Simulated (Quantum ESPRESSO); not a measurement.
# AlCu3 under changes of volume

One of the cells (12.044 Å³/atom); the others are scaled copies at fixed shape and fractional positions:

```
Cu Al
1.0
     0.00000    2.88801    2.88801
     2.88801    0.00000    2.88801
     2.88801    2.88801    0.00000
Cu Al
3 1
Direct
  0.75000 0.75000 0.75000
  0.25000 0.25000 0.25000
  0.50000 0.50000 0.50000
  0.00000 0.00000 0.00000
```

The cell comes from a database or a generator and needn't be the stable form of this composition.

| Item | Value |
| --- | --- |
| Program | Quantum ESPRESSO 7.5 |
| Functional | PBE |
| Potentials or basis | SSSP 1.3 efficiency PBE |
| Cutoff | 748 eV |
| Density cutoff | 5987 eV |
| k mesh | 8 × 8 × 8 |
| Occupations | fermi-dirac, width 0.05 eV |
| Spin | no spin polarisation |

```csv
volume (Å³/atom),energy over the lowest point (meV/atom),pressure (GPa)
11.321,59.76,17.0
11.562,36.90,12.7
11.803,20.11,8.9
12.044,8.72,5.5
12.285,2.20,2.5
12.526,0.00,-0.3
12.767,?,?
```

Problem. What does the run at 12.767 Å³/atom give?

Solution. Energy over the lowest point 1.72 meV/atom; pressure -2.7 GPa.

Worked out: A Birch-Murnaghan fit of order 3 (a polynomial in V^(-2/3)) to the other rows has its minimum at 12.54 Å³/atom, just outside them, with B0 = V·E''(V) = 133 GPa and B' = 4.8. It gives 1.69 meV/atom at 12.767 Å³/atom, against the run's 1.72, and -dE/dV = -2.3 GPa, against -2.7.

Energies are extrapolated to zero smearing.

Time and hardware: 7 timed runs behind this (PBE single point; inputs of 4 atoms) took 63 to 77 s of wall time each (median 71 s), on one thread of Arm Neoverse V1. Launch command: `OMP_NUM_THREADS=1 pw.x -in pw.in > pw.out`. The hosts were shared with other jobs, which can slow a run.
